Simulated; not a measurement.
A crystal relaxed with r2SCAN in a PAW code has space group P6_3mc (No. 186) and a = 3.764 Å, c = 6.267 Å.

```json
{"atom": "Cu", "site": "2b", "x": "0.3333", "y": "0.6667", "z": "0.0090"}
{"atom": "Xx", "site": "2b", "x": "0.3333", "y": "0.6667", "z": "0.3760"}
```

With r2SCAN the gap is 1.01 eV and direct, at Γ. The HSE06 gap is direct at Γ: 2.45 eV. Meshes: r2SCAN 12×12×4, HSE06 6×6×4.

Question: Which element is Xx?
A. H
B. F
C. Br
D. Cl

Answer: D. Xx is Cl: a 4-atom cell of CuCl started from a crystallographic database. Around Cu lie 4 Cl at 2.30–2.33 Å; around Cl lie 4 Cu at 2.30–2.33 Å.

No spin polarisation and no zero-point or thermal motion.

The meshes of the hybrids are coarse, so their gaps aren't converged to the digits shown.

Cost: 7 timed runs behind this (inputs of 4 atoms) needed 15 s to 4.3 min of wall time each (median 64 s), on 2 threads (processor not recorded). The program was a development build.
